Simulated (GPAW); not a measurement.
Runs of GPAW 26.7.0 on Cd2SeS. The structure is trigonal, space group P3m1 (No. 156). The conventional cell has a = 4.298 Å, b = 4.298 Å, c = 7.008 Å, α = 90.00°, β = 90.00°, γ = 120.00°. Cd (site symmetry 3m) has 3 S at 2.60 Å and 1 Se at 2.69 Å as nearest neighbours. Cd (site symmetry 3m) is surrounded by 1 S at 2.58 Å and 3 Se at 2.66 Å. Se (site symmetry 3m) has 4 Cd at 2.66 to 2.69 Å as nearest neighbours. S (site symmetry 3m) is surrounded by 4 Cd at 2.58 to 2.60 Å. The cell comes from a database or a generator and needn't be the stable form of this composition.

```tsv
task	level	potentials or basis	cell	k mesh	optimizer	fmax	max steps	convergence	band path	gap on the mesh (eV)	pressure (GPa)	relaxed volume (Å³/atom)	largest force (eV/Å)
relaxation of cell and atoms	PBEsol+D3	PAW data sets generated in the run's folder for this functional, pw	relaxed	5 × 5 × 3	BFGS	0.02 eV/Å	60	density=1e-05 forces=0.0001	-	0.73	0.0	25.50	0.02
band structure	r2SCAN	GPAW PAW data sets (gpaw-data 1.2.1), pw	as given	6 × 6 × 3	-	-	-	-	GMKGALHA,LM,KH	1.12	(a)	-	0.02
relaxation of cell and atoms	PBEsol+D3(BJ)+ATM	PAW data sets generated in the run's folder for this functional, pw	relaxed	5 × 5 × 3	BFGS	0.02 eV/Å	60	density=1e-05 forces=0.0001	-	0.72	0.1	25.58	0.02
relaxation of cell and atoms	PBEsol+D4	PAW data sets generated in the run's folder for this functional, pw	relaxed	5 × 5 × 3	BFGS	0.02 eV/Å	60	density=1e-05 forces=0.0001	-	0.71	0.0	(b)	0.02
single point	PBEsol	PAW data sets generated in the run's folder for this functional, pw	as given	7 × 7 × 4	-	-	-	-	-	0.55	-3.1	-	0.03
```

Alike in all rows: no spin polarisation; cutoff (eV) 600; smearing fermi-dirac 0.05 eV.

Problem. Estimate the missing entries.

Solution. (a) -1.8; (b) 25.78.

Caveats: the real-space grid changes only in steps as the cell moves (some runs); the PAW data sets were made with another functional, which shifts forces and pressure a little (some runs).

A k mesh can miss the band edges, and the runs leave out spin-orbit coupling on Cd, Se.

Timing: 5 timed runs behind this (inputs of 4 atoms) took 51 s to 7.3 min of wall time each (median 81 s), on one thread of AMD EPYC 9R45 (Zen 5) or Arm Neoverse V2. Of these: PBEsol single point, 51 s; PBEsol+D3 cell relaxation, 81 s; PBEsol+D4 cell relaxation, 95 s; r2SCAN band structure, 7.3 min. This isn't a like-for-like benchmark. The hosts were shared with other jobs, which can slow a run.
